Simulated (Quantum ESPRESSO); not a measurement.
Crystal: AgI.

```xyz
2
Lattice="0.0000 3.2365 3.2365 3.2365 0.0000 3.2365 3.2365 3.2365 0.0000" Properties=species:S:1:pos:R:3 pbc="T T T"
I     4.8548    4.8548    4.8548
Ag    0.0000    0.0000    0.0000
```

Measurements of this composition are mostly on another form, of space group No. 229.

Base run:

```yaml
Program: Quantum ESPRESSO 7.5
Functional: AM05
Potentials_or_basis: GBRV 1.5 PBE
Cutoff: 762 eV
Density_cutoff: 6095 eV
k_mesh: 4 × 4 × 4, shifted
Occupations: fermi-dirac, width 0.05 eV
Spin: no spin polarisation
```

Its results: pressure 0.1 GPa; electronic dielectric tensor (diagonal) 5.41.

Problem. After a change of settings the same cell gave: pressure 4.8 GPa; electronic dielectric tensor (diagonal) 5.26. Which change was it?
A. functional from AM05 to PBE; k mesh from 4 × 4 × 4, shifted to 10 × 10 × 10
B. functional from AM05 to PBE
C. functional from AM05 to PBE; k mesh from 4 × 4 × 4, shifted to 8 × 8 × 8
D. functional from AM05 to BLYP

Solution. D.

BLYP binds less tightly than AM05, so the same cell stands under more pressure.

Caveats: the potentials were made for another functional, which shifts forces and pressure; the cell is more than 3 GPa from zero pressure, which shifts response properties (some runs).

Timing: 11 timed runs behind this (inputs of 2 atoms) took 3.9 to 34 min of wall time each (median 9.4 min), on one thread of Intel Xeon at 2.5 GHz (Skylake/Cascade Lake). The hosts were shared, so the times are rough.
